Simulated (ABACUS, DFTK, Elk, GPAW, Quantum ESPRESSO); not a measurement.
**The equilibrium volume of AgCl**

**What was measured.** The equilibrium volume of AgCl (Chlorargyrite) (Fm-3m) is reported as 21.36 Å³/atom at 299.15 K (a printed reference work). The runs below try to reproduce it.

Symmetry: Fm-3m, No. 225, cubic system. The conventional cell has a = 5.470 Å, b = 5.470 Å, c = 5.470 Å, α = 90.00°, β = 90.00°, γ = 90.00°. Ag (site symmetry m-3m) is surrounded by 6 Cl at 2.73 Å. Cl (site symmetry m-3m) has 6 Ag at 2.73 Å as nearest neighbours.

```tsv
rung	level	program and potentials	cutoff (eV)	k mesh	smearing	task	core time	chip	equilibrium volume (Å³/atom)	miss	notes
GGA	PBEsol	ABACUS, PseudoDojo NC SR 0.5 PBE stringent, plane waves	1116	6 × 6 × 6	fermi-dirac 0.05	relaxation of cell and atoms	-	Intel Xeon Platinum 8488C Sapphire Rapids	20.20	-5.4 %	potentials made for PBE
LDA + U (3.5 eV)	LDA+U (Ag d U = 3.5 eV)	GPAW, the program's PAW data sets (release 1.2.1) made for this functional	600	7 × 7 × 7	fermi-dirac 0.05	equation of state	-	Arm Neoverse V2	19.41	-9.1 %	-
GGA + dispersion	PBE+D3(BJ)	GPAW, GPAW PAW data sets (gpaw-data 1.2.1)	600	7 × 7 × 7	fermi-dirac 0.05	equation of state	-	Arm Neoverse V2	20.98	-1.8 %	-
GGA	PBEsol	ABACUS, PseudoDojo NC SR 0.4.1 PBEsol standard, plane waves	1116	8 × 8 × 8	fermi-dirac 0.05	equation of state	-	Intel Xeon Platinum 8488C Sapphire Rapids	20.21	-5.4 %	-
GGA + dispersion	PBE+D3(BJ)	Quantum ESPRESSO, PseudoDojo 0.4.1 SR PBE standard	1116	8 × 8 × 8	fermi-dirac 0.05	equation of state	4.1 min	Arm Neoverse V1	21.07	-1.4 %	-
GGA	PBEsol	Elk, all-electron APW+lo, large basis	-	8 × 8 × 8	fermi-dirac 0.05	equation of state	-	Arm Neoverse V2	20.21	-5.4 %	-
GGA	PBEsol	DFTK, PseudoDojo SR PBEsol 0.4.1 standard (PBEsol)	1116	8 × 8 × 8	fermi-dirac 0.05	equation of state	-	Intel Xeon 6975P-C Granite Rapids	20.21	-5.4 %	-
```

Times are single runs on shared hosts, so they are rough; meshes, cutoffs and the tasks' sizes weigh on the time. All rows: no spin polarisation. Smearing widths are in eV. Meshes differ between rows, which moves values too. Meshes are those of the run's cell of 2 atoms unless a note names another. Relaxations start from the cell shown or near it and stop with a little pressure left. The cell shown, of 20.46 Å³ an atom, is the runs' start and not the measured value. Misses use the values as printed. Runs on faulty files, with rough fits or with known faults for this quantity aren't shown. No row holds spin-orbit coupling.

By rung: LDA + U (3.5 eV) 19.41; GGA 20.20 to 20.21; GGA + dispersion 20.98 to 21.07 (Å³/atom). Measured: 21.36 Å³/atom at 299.15 K (a printed reference work). Closest is PBE+D3(BJ) with Quantum ESPRESSO, PseudoDojo 0.4.1 SR PBE standard (-1.4 %). The runs are for a static lattice, while measurements hold temperature and zero-point motion.

Quantum ESPRESSO was version 7.5.
